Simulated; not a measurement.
# InP (P6_3mc), stationary points along a deformation path

The calculation used DFT PBE, scalar-relativistic, plane waves, PAW. Settings: plane waves to 420 eV, k-mesh 12×12×6 (Γ-centred), Gaussian smearing 0.05 eV. No spin polarisation. Energies are free energies at this smearing, counted from the undisturbed cell; pressure is positive in compression.

The undisturbed cell (relaxed at this level; this wurtzite form isn't the usual structure):

```
CELL_PARAMETERS angstrom
4.20747 0.00000 0.00000
-2.10374 3.64378 0.00000
0.00000 0.00000 6.90212
ATOMIC_POSITIONS crystal
In 0.66667 0.33333 0.50010
In 0.33333 0.66667 0.00010
P 0.66667 0.33333 0.87490
P 0.33333 0.66667 0.37490
```

At fixed volume and fractional coordinates, lengths along (0.000, 0.000, 1.000) are scaled against those across it; ρ is that ratio over its starting value. V = 26.454 Å³/atom. Δσ is the stress along the axis less the mean stress across it (compression positive).

| ρ | ΔE (meV/atom) | Δσ (GPa) | space group |
| --- | --- | --- | --- |
| 0.800 | 432.6 | 38.77 | P6_3mc |
| 0.850 | 216.9 | 26.14 | P6_3mc |
| 0.920 | 52.9 | 11.98 | P6_3mc |
| 0.960 | 12.2 | 5.52 | P6_3mc |
| 1.000 | 0.0 | 0.03 | P6_3mc |
| 1.050 | 15.6 | -5.68 | P6_3mc |
| 1.100 | 56.9 | -10.35 | P6_3mc |
| 1.200 | 191.1 | -17.31 | P6_3mc |
| 1.300 | 365.3 | -21.84 | P6_3mc |

Task: How does the stress give the slope of the energy, and where is the energy stationary?

Result: Along the path d ln(length) is 2/3 d ln ρ on the axis and −1/3 d ln ρ across it, so dE/d ln ρ = −(2/3) V Δσ: the energy falls with ρ where Δσ is positive. Δσ vanishes or changes sign between ρ = 1.000 and 1.050, a minimum (near 1.00 by linear interpolation). Pairs of stationary points between two samples would go unseen, and could change a minimum read from distant neighbours into a maximum.

Task: Integrate that slope from ρ = 1 to 0.850 by the trapezoid rule.

Result: With V/N in Å³ and 1 eV/Å³ = 160.2 GPa the slopes at ρ = 1.000, 0.960, 0.920, 0.850 are -3, -607, -1319, -2877 meV/atom per unit of ln ρ. The steps add 12.5 + 41.0 + 166.0 = 219.5 meV/atom, against 216.9 from the energies; the trapezoid rule misses the curvature of the slope within each step.

Forces appear on the atoms along this scan, and letting them relax would lower the energy and soften the response. The gap closes along the scan, which can put kinks into the curve.

Cost: 9 runs of about 2.3 core-minutes in all, on Arm Neoverse V2 (shared hosts).